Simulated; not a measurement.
Input and command of a plane-wave DFT calculation:

```yaml
crystal:
  lattice:
    - [2.2467563817, -3.4630943967, 0.0]
    - [2.2467563817, 3.4630943967, 0.0]
    - [0.0, 0.0, 12.4721468939]
  atoms:
    - { symbol: Hg, position: [0.8377689612, 0.1622310388, 0.4958613655] }
    - { symbol: Hg, position: [0.1622310388, 0.8377689612, 0.9958613655] }
    - { symbol: Br, position: [0.1096823406, 0.8903176594, 0.3634040094] }
    - { symbol: Br, position: [0.8903176594, 0.1096823406, 0.8634040094] }
    - { symbol: Br, position: [0.4337581553, 0.5662418447, 0.1287346252] }
    - { symbol: Br, position: [0.5662418447, 0.4337581553, 0.6287346252] }
basis:
  ecutwfc: 420
kpoints:
  mp_grid: { grid: [8, 8, 4] }
hamiltonian:
  xc: pbe
  dispersion: d3bj
scf:
  occupations: { method: gaussian, width: 0.02 }
output:
  forces: true
  stress: true
  eigenvalues: true
relax:
  adjacent_minimum: "off"
  f_tol: 0.005
  max_steps: 80
  cell: { stress_tol: 0.05 }
```

```bash
dft run input.yaml --threads 1 --pin off --max-ram 2560MiB --backend cpu --events-out ev --progress --plain --runs-dir out
```

Processor: Arm Neoverse V1, 1 thread, on a host shared with other jobs.

Question: Estimate time, memory and problem size.

Answer: About 110 s on 1 thread of Arm Neoverse V1 (shared host), peak memory 0.62 GiB. It solves 41 bands at 63 k points (the mesh reduced by the symmetry that the task leaves, which can be less than the crystal's) with about 3797 plane waves (on the last cell), in 14 SCF iterations over 2 ionic steps.
